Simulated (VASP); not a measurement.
A calculation with VASP 6.6.1 of NaCl7 (native input, structure from a POSCAR):

INCAR

```
ALGO = Fast ; EDIFF = 1E-6
ENCUT = 520 ; GGA = PE
ISIF = 2 ; ISMEAR = 0
LASPH = T ; LCHARG = T
LELF = T ; LREAL = F
LVHAR = T ; LWAVE = F
NELM = 100 ; PREC = Accurate
SIGMA = 0.02
```

Contents of KPOINTS:

```
k-points
0
Gamma
  5 5 5
```

Contents of POSCAR:

```
NaCl7
1.0
    5.9449411700      0.0000000000      0.0000000000
    0.0000000000      5.9449411700      0.0000000000
    0.0000000000      0.0000000000      5.9449411700
Cl Na
7 1
Direct
    0.8289027300      0.5000000000      0.0000000000
    0.1710972700      0.5000000000      0.0000000000
    0.5000000000      0.0000000000      0.8289027300
    0.5000000000      0.0000000000      0.1710972700
    0.0000000000      0.8289027300      0.5000000000
    0.0000000000      0.1710972700      0.5000000000
    0.5000000000      0.5000000000      0.5000000000
    0.0000000000      0.0000000000      0.0000000000
```

Potentials or basis: VASP PAW PBE potentials, release 54 (Cl, Na_pv).

The run is started by

```sh
$ cat potpaw_PBE.54/Cl/POTCAR potpaw_PBE.54/Na_pv/POTCAR > POTCAR
$ mpirun -np 1 vasp_std > vasp.out
```

The cell comes from a database or a generator and needn't be the stable form of this composition.

Q: Write the same calculation in another form: ASE script, structure from a POSCAR.

A: As run:

run.py

```python
from ase.calculators.vasp import Vasp
from ase.dft.bandgap import bandgap
from ase.io import read

atoms = read('POSCAR')
calc = Vasp(
    directory='calc',
    xc='pbe',
    pp='PBE',
    setups='recommended',
    pp_version='54',
    prec='Accurate',
    encut=520,
    ediff=1e-06,
    ismear=0,
    sigma=0.02,
    lreal=False,
    lasph=True,
    nelm=80,
    algo='Normal',
    isif=2,
    lwave=False,
    lcharg=False,
    kpts=[5, 5, 5],
    gamma=True,
    nbands=38,
)
atoms.calc = calc

print('energy (eV):', atoms.get_potential_energy())
print('free energy (eV):', atoms.get_potential_energy(force_consistent=True))
print('forces (eV/A):')
print(atoms.get_forces())
print('stress (eV/A^3, Voigt):', atoms.get_stress())
print('Fermi level (eV):', calc.get_fermi_level())
gap, top, bottom = bandgap(calc)
print('band gap (eV):', gap, 'from (spin, k, band)', top, 'to', bottom)
```

POSCAR

```
NaCl7
1.0
    5.9449411700      0.0000000000      0.0000000000
    0.0000000000      5.9449411700      0.0000000000
    0.0000000000      0.0000000000      5.9449411700
Cl Na
7 1
Direct
    0.8289027300      0.5000000000      0.0000000000
    0.1710972700      0.5000000000      0.0000000000
    0.5000000000      0.0000000000      0.8289027300
    0.5000000000      0.0000000000      0.1710972700
    0.0000000000      0.8289027300      0.5000000000
    0.0000000000      0.1710972700      0.5000000000
    0.5000000000      0.5000000000      0.5000000000
    0.0000000000      0.0000000000      0.0000000000
```

Potentials or basis: VASP PAW PBE potentials, release 54 (Cl, Na_pv).

Run with:

```bash
$ python run.py
```

Both were run:

|  | native input, structure from a POSCAR | ASE script, structure from a POSCAR |
| --- | --- | --- |
| Pressure | 1.4 GPa | 1.4 GPa |
| Largest force | 0.264 eV/Å | 0.266 eV/Å |
| Band gap on the k mesh | 0.53 eV, indirect (least direct gap 0.65 eV) | 0.53 eV, indirect (least direct gap 0.65 eV) |

Keys that steer only the numerical path or the files written may differ.

Caveat: an odd mesh through Γ misses points on the zone boundary, where band edges often lie.

Run times: two timed runs behind this (PBE single point; inputs of 8 atoms) needed 2.7 min of wall time each, on one MPI rank of Intel Xeon Platinum 8259CL (Skylake/Cascade Lake). The hosts were shared, so the times are rough.
